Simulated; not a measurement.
## Exchange in ZrVF₆ by functional

```xyz
16
Lattice="0.0000 8.1210 8.1210 4.0605 0.0000 4.0605 4.0605 4.0605 0.0000" Properties=species:S:1:pos:R:3 pbc="T T T"
Zr    0.0000    0.0000    0.0000
V     4.0605    4.0605    4.0605
F     4.0605    1.9957    4.0605
F     6.1253    4.0605    4.0605
F     4.0605    6.1253    4.0605
F     1.9957    4.0605    4.0605
F     4.0605    4.0605    1.9957
F     4.0605    4.0605    6.1253
Zr    0.0000    4.0605    4.0605
V     4.0605    8.1210    8.1210
F     4.0605    6.0562    8.1210
F     6.1253    8.1210    8.1210
F     4.0605   10.1858    8.1210
F     1.9957    8.1210    8.1210
F     4.0605    8.1210    6.0562
F     4.0605    8.1210   10.1858
```

The same starts (parallel, antiparallel patterns that fit this cell, and no moments) were run with plane-wave PAW DFT (atoms fixed, collinear spin, no spin-orbit coupling; 3×6×6 Γ-centred mesh, fermi-dirac occupations of width 0.050 eV) at these levels: PBE, 420 eV; PBE with U_eff = 3.1 eV on V d (all-electron-ortho-atomic projectors), 420 eV.

Question: How do order, exchange and moments depend on the level?

Answer: The runs give, at zero smearing:

```csv
level,lowest state,mean moment on V (μB),parallel less best compensated antiparallel (meV per V),gain over no moments (meV per V)
PBE,"antiparallel, compensated",2.17,+9,1772
PBE + U,"antiparallel, compensated",2.23,+3,3329
```

Site moments are taken in small spheres that don't touch (radius about 0.4 of the atom's shortest bond), so those of the magnetic atoms read low. Only PBE resolves the two orders, and it favours antiparallel moments: the difference runs from +3 to +9 meV per V.

The cell is that of a Crystallography Open Database entry, unchanged but doubled along one cell vector so that moments can oppose.

Caveats: only orders that fit this cell were tried, so the true order may need a larger cell or canted moments; atoms and cell are held at the entry's values; differences under about 5 meV per magnetic atom weren't tested against a denser mesh or another U, and are taken as unresolved; the U is a value in common use, not computed for this crystal; the state without moments isn't the paramagnet, so the last column is no ordering energy, and a U inflates it; the nearest magnetic atoms form triangles, which frustrates antiparallel coupling, so the true order may be non-collinear or need another cell.
